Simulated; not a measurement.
# NbRu under changes of volume

One of the cells (15.210 Å³/atom); the others are scaled copies at fixed shape and fractional positions:

```
CELL_PARAMETERS angstrom
3.00000 0.00000 0.00000
0.00000 3.00000 0.00000
0.00000 0.00000 3.38000
ATOMIC_POSITIONS crystal
Ru 0.50000 0.50000 0.50000
Nb 0.00000 0.00000 0.00000
```

| Item | Value |
| --- | --- |
| Program | unnamed code |
| Functional | PBE |
| Potentials or basis | built-in PAW |
| Cutoff | 420 eV (not typed: the program's choice for these potentials) |
| k mesh | 9 × 9 × 8 |
| Occupations | fermi-dirac, width 0.05 eV |
| Spin | no spin polarisation |

| volume (Å³/atom) | energy over the lowest point (meV/atom) | pressure (GPa) |
| --- | --- | --- |
| 14.297 | ? | ? |
| 14.602 | 101.17 | 25.7 |
| 14.906 | 59.13 | 19.0 |
| 15.210 | 29.09 | 13.0 |
| 15.514 | 9.88 | 7.5 |
| 15.818 | 0.49 | 2.6 |
| 16.123 | 0.00 | -1.9 |

Task: What does the run at 14.297 Å³/atom give?

Result: Energy over the lowest point 156.46 meV/atom; pressure 33.0 GPa.

Worked out: A Birch-Murnaghan fit of order 3 (a polynomial in V^(-2/3)) to the other rows has its minimum at 15.99 Å³/atom with B0 = V·E''(V) = 233 GPa and B' = 4.2 at fixed shape and positions, which overstates the stiffness. It gives 156.67 meV/atom at 14.297 Å³/atom, against the run's 156.46, and -dE/dV = 32.9 GPa, against 33.0.

Energies are extrapolated to zero smearing.

Timing: 7 timed runs behind this (PBE single point; inputs of 2 atoms) took 1.1 to 1.6 s of wall time each (median 1.2 s), on 2 threads of Arm Neoverse V2. Launch command: `dft run input.yaml --threads 2 --pin off --max-ram 5120MiB --backend cpu --events-out ev --progress --plain --runs-dir out`. The hosts were shared, so the times are rough. The program was a development build.
